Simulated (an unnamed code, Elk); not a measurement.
# I: Fourier components of the all-electron density

```
I
1.0
     0.00000    2.36560    3.90984
     2.19225    0.00000    3.90984
     2.19225    2.36560    0.00000
I
1
Cartesian
  0.0000 0.0000 0.0000
```

The cell is the one relaxed in the Materials Project (mp-1180981), not relaxed further here; entries there can be hypothetical.

No spin–orbit coupling, which matters for the heavy atoms here.

Method: Elk 11.2.3 with local patches, DFT, PBE, all-electron APW+lo, Dirac cores, scalar-relativistic bands.

Sampling and basis: a Γ-centred 11×11×11 k mesh, Fermi–Dirac smearing of 0.0544 eV, R·Kmax = 8 on the mean sphere radius, lmax = 10, no spin polarisation; the unnamed code's LAPW agrees with Elk's plain run of this crystal in finding no gap (where the two part, Elk's levels and gaps are left out).

|F| is in electrons for the cell listed above (1 atom), for atoms at rest (no thermal factor, no anomalous dispersion); h k l refer to that cell's reciprocal vectors, one member of each set of equal d and |F|.

```json
{"h k l": "1 1 0", "count": "2", "d (Å)": "3.9098", "sin θ/λ (1/Å)": "0.128", "F modulus (e)": "47.17"}
{"h k l": "1 0 0", "count": "8", "d (Å)": "2.9742", "sin θ/λ (1/Å)": "0.168", "F modulus (e)": "44.51"}
{"h k l": "1 0 1", "count": "2", "d (Å)": "2.3656", "sin θ/λ (1/Å)": "0.211", "F modulus (e)": "41.70"}
{"h k l": "0 1 1", "count": "2", "d (Å)": "2.1922", "sin θ/λ (1/Å)": "0.228", "F modulus (e)": "40.63"}
{"h k l": "2 2 1", "count": "8", "d (Å)": "2.0249", "sin θ/λ (1/Å)": "0.247", "F modulus (e)": "39.46"}
{"h k l": "0 1 -1", "count": "4", "d (Å)": "2.0240", "sin θ/λ (1/Å)": "0.247", "F modulus (e)": "?"}
{"h k l": "2 2 0", "count": "2", "d (Å)": "1.9549", "sin θ/λ (1/Å)": "0.256", "F modulus (e)": "?"}
{"h k l": "1 0 -1", "count": "4", "d (Å)": "1.9122", "sin θ/λ (1/Å)": "0.261", "F modulus (e)": "38.67"}
{"h k l": "1 -1 0", "count": "4", "d (Å)": "1.6079", "sin θ/λ (1/Å)": "0.311", "F modulus (e)": "36.23"}
{"h k l": "3 2 1", "count": "4", "d (Å)": "1.5069", "sin θ/λ (1/Å)": "0.332", "F modulus (e)": "35.08"}
{"h k l": "0 2 0", "count": "8", "d (Å)": "1.4871", "sin θ/λ (1/Å)": "0.336", "F modulus (e)": "34.97"}
{"h k l": "2 3 1", "count": "4", "d (Å)": "1.4591", "sin θ/λ (1/Å)": "0.343", "F modulus (e)": "34.57"}
{"h k l": "1 -1 1", "count": "8", "d (Å)": "1.4580", "sin θ/λ (1/Å)": "0.343", "F modulus (e)": "34.66"}
{"h k l": "3 2 0", "count": "8", "d (Å)": "1.4064", "sin θ/λ (1/Å)": "0.356", "F modulus (e)": "33.98"}
{"h k l": "1 -1 -1", "count": "8", "d (Å)": "1.3746", "sin θ/λ (1/Å)": "0.364", "F modulus (e)": "33.68"}
{"h k l": "3 3 0", "count": "2", "d (Å)": "1.3033", "sin θ/λ (1/Å)": "0.384", "F modulus (e)": "32.73"}
{"h k l": "3 2 2", "count": "8", "d (Å)": "1.2896", "sin θ/λ (1/Å)": "0.388", "F modulus (e)": "32.61"}
{"h k l": "1 1 -2", "count": "8", "d (Å)": "1.2418", "sin θ/λ (1/Å)": "0.403", "F modulus (e)": "31.96"}
{"h k l": "1 3 1", "count": "8", "d (Å)": "1.2309", "sin θ/λ (1/Å)": "0.406", "F modulus (e)": "31.81"}
{"h k l": "2 0 2", "count": "2", "d (Å)": "1.1828", "sin θ/λ (1/Å)": "0.423", "F modulus (e)": "31.14"}
{"h k l": "4 3 1", "count": "4", "d (Å)": "1.1415", "sin θ/λ (1/Å)": "0.438", "F modulus (e)": "30.49"}
{"h k l": "1 -1 2", "count": "4", "d (Å)": "1.1321", "sin θ/λ (1/Å)": "0.442", "F modulus (e)": "30.36"}
{"h k l": "3 2 -1", "count": "4", "d (Å)": "1.1203", "sin θ/λ (1/Å)": "0.446", "F modulus (e)": "30.16"}
{"h k l": "0 2 2", "count": "2", "d (Å)": "1.0961", "sin θ/λ (1/Å)": "0.456", "F modulus (e)": "29.79"}
{"h k l": "1 2 -2", "count": "8", "d (Å)": "1.0765", "sin θ/λ (1/Å)": "0.464", "F modulus (e)": "29.46"}
{"h k l": "2 -1 0", "count": "8", "d (Å)": "1.0620", "sin θ/λ (1/Å)": "0.471", "F modulus (e)": "29.23"}
{"h k l": "1 -1 -2", "count": "4", "d (Å)": "1.0554", "sin θ/λ (1/Å)": "0.474", "F modulus (e)": "29.11"}
{"h k l": "3 3 -1", "count": "8", "d (Å)": "1.0552", "sin θ/λ (1/Å)": "0.474", "F modulus (e)": "29.11"}
{"h k l": "2 4 1", "count": "8", "d (Å)": "1.0416", "sin θ/λ (1/Å)": "0.480", "F modulus (e)": "28.87"}
{"h k l": "2 1 3", "count": "4", "d (Å)": "1.0410", "sin θ/λ (1/Å)": "0.480", "F modulus (e)": "?"}
```

(1) Fill in the row 0 1 -1.

(2) Fill in the row 2 2 0.

(3) Fill in the row 2 1 3.

(4) What is F(000)?

## Answers

(1) |F| = 39.51 e.

(2) |F| = 38.91 e.

(3) |F| = 28.87 e.

(4) The number of electrons in the cell, 53.

Wall times: unnamed code, 42 s on one thread of Arm Neoverse V1 (all that its run computed). Some hosts were shared with other jobs. The unnamed code was a development build.
